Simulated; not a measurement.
**LiF (Griceite): the effect of functional**

LiF (Griceite):

```
F Li
1.0
     0.00000    2.04050    2.04050
     2.04050    0.00000    2.04050
     2.04050    2.04050    0.00000
F Li
1 1
Direct
  0.50000 0.50000 0.50000
  0.00000 0.00000 0.00000
```

The cell isn't the ideal one: volume scaled by 1.04.

Alike in all runs:

- Program: an electronic-structure code
- Task: single point
- Potentials or basis: all-electron LAPW, scalar-relativistic
- Basis error allowed: 0.001 eV/atom
- k mesh: 11 × 11 × 11
- Occupations: fermi-dirac, width 0.05 eV
- Spin: no spin polarisation

```tsv
functional	cutoff	gap on the mesh (eV)	pressure (GPa)
LDA	279 eV (chosen from the basis error)	8.48	-8.5
PBEsol	280 eV (chosen from the basis error)	?	?
r2SCAN	280 eV (chosen from the basis error)	9.70	-4.6
```

Question: What does the run with functional PBEsol give?

Answer: gap on the mesh 8.56 eV; pressure -3.6 GPa.

Caveats: an odd mesh through Γ misses points on the zone boundary, where band edges often lie.

Wall-clock times with 2 atoms in the input: PBEsol single point, 3.1 s; r2SCAN single point, 5.9 s; LDA single point, 7.6 s. They ran on one thread of AMD EPYC 7R43 (Zen 3). This isn't a like-for-like benchmark. The hosts were shared with other jobs. The program was a development build.
